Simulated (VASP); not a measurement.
The system is SnPt3.

```
CELL_PARAMETERS angstrom
4.02928 0.00000 0.00000
0.00000 4.02928 0.00000
0.00000 0.00000 4.02928
ATOMIC_POSITIONS crystal
Sn 0.00000 0.00000 0.00000
Pt 0.50000 0.50000 0.00000
Pt 0.50000 0.00000 0.50000
Pt 0.00000 0.50000 0.50000
```

The cell comes from a database or a generator and needn't be the stable form of this composition.

```yaml
Program: VASP 6.6.1
Task: relaxation of cell and atoms
Functional: PBE
Potentials_or_basis: VASP PAW PBE potentials, release 64 (Sn_d, Pt)
Cutoff: 600 eV
k_mesh: 4 × 4 × 4
Occupations: gaussian, width 0.1 eV
Spin: no spin polarisation
```

At the start: pressure 4.9 GPa; volume 16.35 Å³/atom.

Question: How do energy, volume and symmetry change on relaxing?

Answer: Over 3 steps the energy falls by 5.6 meV/atom and the volume is 16.74 Å³/atom (+2.4 %); space group Pm-3m (No. 221, to 0.05 Å).

Step by step:
| step | energy change (eV) | largest force (eV/Å) | pressure (GPa) | volume (Å³) |
| --- | --- | --- | --- | --- |
| 1 | 0.0000 | 0.0000 | 4.89 | 65.42 |
| 2 | 0.0710 | 0.0000 | -8.52 | 70.26 |
| 3 | -0.0225 | 0.0000 | -0.06 | 66.95 |

Final structure:
```cif
data_structure
_symmetry_space_group_name_H-M 'P 1'
_symmetry_Int_Tables_number 1
_cell_length_a 4.0606
_cell_length_b 4.0606
_cell_length_c 4.0606
_cell_angle_alpha 90.000
_cell_angle_beta 90.000
_cell_angle_gamma 90.000
_cell_volume 66.95
loop_
_atom_site_label
_atom_site_type_symbol
_atom_site_fract_x
_atom_site_fract_y
_atom_site_fract_z
_atom_site_occupancy
Sn1 Sn 0.00000 0.00000 0.00000 1
Pt1 Pt 0.50000 0.50000 0.00000 1
Pt2 Pt 0.50000 0.00000 0.50000 1
Pt3 Pt 0.00000 0.50000 0.50000 1
```

Caveat: the k mesh is coarse (spacing up to 0.39 Å⁻¹), so the values aren't converged.

Cost: the PBE cell relaxation behind this (4 atoms in its input) needed 49 s of wall time on one MPI rank of Intel Xeon Platinum 8488C (Sapphire Rapids). The command was `mpirun -np 1 vasp_std > vasp.out`. The host was shared with other jobs, which can slow a run.
